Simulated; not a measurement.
## ZnNi: how the free axis answers a strain

ZnNi, P4/mmm, a = 2.713 Å, c = 3.280 Å. The structure is a COD entry; whether it is the stable form wasn't checked. The program: PBE, PAW, 420 eV, Γ-centred 16×16×12 mesh on 2 atoms, Gaussian smearing 0.10 eV; no spin polarisation. Series: uniaxial strain along c, with a, b and atoms relaxed; x is the strain in per cent. y is the change of a in per cent of 2.713 Å.

```tsv
x (%)	y (%)
-3.0	?
-2.0	0.87
-1.0	0.43
0.0	0.00
1.0	-0.43
2.0	-0.85
3.0	-1.26
```

Q: Fit y = c1 x + c2 x² to the other rows, say what c1 measures, and predict the missing y.

A: Least squares on the rows shown. y = −0.4294 x + 0.002898 x². So −c1 = 0.429 is Poisson's ratio for this pair of axes. At x = -3.0 the fit asked for gives 1.31 %. The run gave 1.33 %, so the fit is 0.02 % too low, a small miss on the scale of the series.

Wall times with 2 atoms in the input, where recorded: PBE single point, 7.3 s; PBE cell relaxation (6 runs), 35 to 40 s each. They ran on one thread (processor not recorded). The times give a sense of scale, and aren't a controlled comparison. The program was a development build.
